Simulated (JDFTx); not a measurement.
The system is ZrSeS.

```xyz
3
Lattice="3.7500 0.0000 0.0000 -1.8750 3.2476 0.0000 0.0000 0.0000 6.2348" Properties=species:S:1:pos:R:3 pbc="T T T"
Zr    0.0000    0.0000    0.0780
Se    1.8750    1.0825    4.6972
S     0.0000    2.1651    1.4596
```

The cell comes from a database or a generator and needn't be the stable form of this composition.

| Item | Value |
| --- | --- |
| Program | JDFTx 1.7.0 (patched build) |
| Task | single point |
| Functional | PBEsol |
| Potentials or basis | PseudoDojo-SR-PBEsol-0.4.1-standard with smoothed tails |
| Cutoff | 1170 eV |
| Density cutoff | 9361 eV |
| k mesh | 8 × 8 × 5 |
| Occupations | fermi-dirac, width 0.05 eV |
| Spin | no spin polarisation |

On this cell: pressure -2.4 GPa; largest force 0.171 eV/Å; band gap on the k mesh 0.64 eV, indirect (least direct gap 1.22 eV).

The same run follows on a disturbed copy (atoms moved at random, drawn with an rms of 0.05 Å):

```
Zr Se S
1.0
     3.75002    0.00000    0.00000
    -1.87501    3.24762    0.00000
     0.00000    0.00000    6.23482
Zr Se S
1 1 1
Direct
  0.99001 0.97891 0.01503
  0.66344 0.33596 0.75687
  0.34047 0.66314 0.23098
```

Task: What changes?

Result: The energy moves by +3.5 meV/atom; pressure -1.3 GPa; largest force 0.281 eV/Å; band gap on the k mesh 0.67 eV, indirect (least direct gap 1.23 eV).

Forces on the atoms (eV/Å):
```
Zr   0.092  0.211 -0.088
Se   0.132 -0.136 -0.065
S   -0.224 -0.075  0.152
```

Stress tensor (GPa, compression positive):
```
-1.99  0.40 -1.08
 0.40 -2.06  0.24
-1.08  0.24  0.13
```

Caveats: an odd mesh through Γ misses points on the zone boundary, where band edges often lie; this functional lacks dispersion, which binds the layers, so the pressure and a relaxed spacing across them are unreliable (some runs).

Of two timed runs behind this (PBEsol single point; inputs of 3 atoms), the shorter needed 8.2 min of wall time and the longer 34 min, on one thread of Arm Neoverse V1. Launch command: `jdftx -c 1 -i ZrSeS.in -o ZrSeS.out`. The hosts were shared with other jobs, which can slow a run.
